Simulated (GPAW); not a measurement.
PtSe2 (Sudovikovite):

```
CELL_PARAMETERS angstrom
3.72400 0.00000 0.00000
-1.86200 3.22508 0.00000
0.00000 0.00000 5.06200
ATOMIC_POSITIONS crystal
Pt 0.00000 0.00000 0.00000
Se 0.66667 0.33333 0.75000
Se 0.33333 0.66667 0.25000
```

| Quantity | Value |
| --- | --- |
| Program | GPAW 26.7.0 |
| Task | relaxation of cell and atoms |
| Functional | BLYP |
| Potentials or basis | PAW data sets generated in the run's folder for this functional |
| Cutoff | 600 eV |
| Basis | pw |
| k mesh | 6 × 6 × 4 |
| Occupations | fermi-dirac, width 0.05 eV |
| Spin | no spin polarisation |

At the start: pressure 14.3 GPa; volume 20.27 Å³/atom.

Q: Where does the relaxation end?

A: Over 22 steps the energy falls by 153.9 meV/atom and the volume is 39.81 Å³/atom (+96.5 %); space group P-3m1 (No. 164, to 0.05 Å).

Step by step:
```tsv
step	energy change (eV)	largest force (eV/Å)	pressure (GPa)	volume (Å³)
1	0.0000	0.9910	14.26	60.80
2	-0.1393	0.5075	9.56	62.38
3	-0.2638	0.2514	2.09	65.77
4	-0.2722	0.3455	0.89	66.59
5	-0.2817	0.3833	-0.12	67.57
6	-0.2965	0.3383	-0.98	69.00
7	-0.3123	0.1685	-1.10	70.41
8	-0.3203	0.0146	-0.49	70.92
9	-0.3248	0.1161	0.14	70.89
10	-0.3320	0.2110	0.97	70.83
11	-0.3457	0.2874	1.89	71.20
12	-0.3715	0.3419	2.81	73.07
13	-0.3978	0.2254	2.44	76.09
14	-0.4243	0.0310	1.15	81.08
15	-0.4409	0.0226	0.50	87.21
16	-0.4493	0.0624	0.32	93.78
17	-0.4545	0.0638	0.18	100.51
18	-0.4585	0.0213	0.01	107.41
19	-0.4604	0.0493	0.15	113.26
20	-0.4617	0.0331	-0.05	119.19
21	-0.4622	0.0206	0.08	121.22
22	-0.4618	0.0014	0.00	119.43
```

Final structure:
```
Pt Se
1.0
     3.81743    0.00000    0.00000
    -1.90871    3.30599    0.00000
     0.00000    0.00000    9.46353
Pt Se
1 2
Direct
  0.00000 0.00000 0.00000
  0.66667 0.33333 0.85962
  0.33333 0.66667 0.14038
```

Caveat: the real-space grid changes only in steps as the cell moves; the volume moved by over 15 % at a fixed basis, so the end points are rough; the volume moved by +96 % from the deposited cell, more than functionals usually miss.

Time and hardware: the BLYP cell relaxation behind this (3 atoms in its input) took 12 min of wall time on one thread of AMD EPYC 7R13 (Zen 3). The host was shared, so the time is rough.
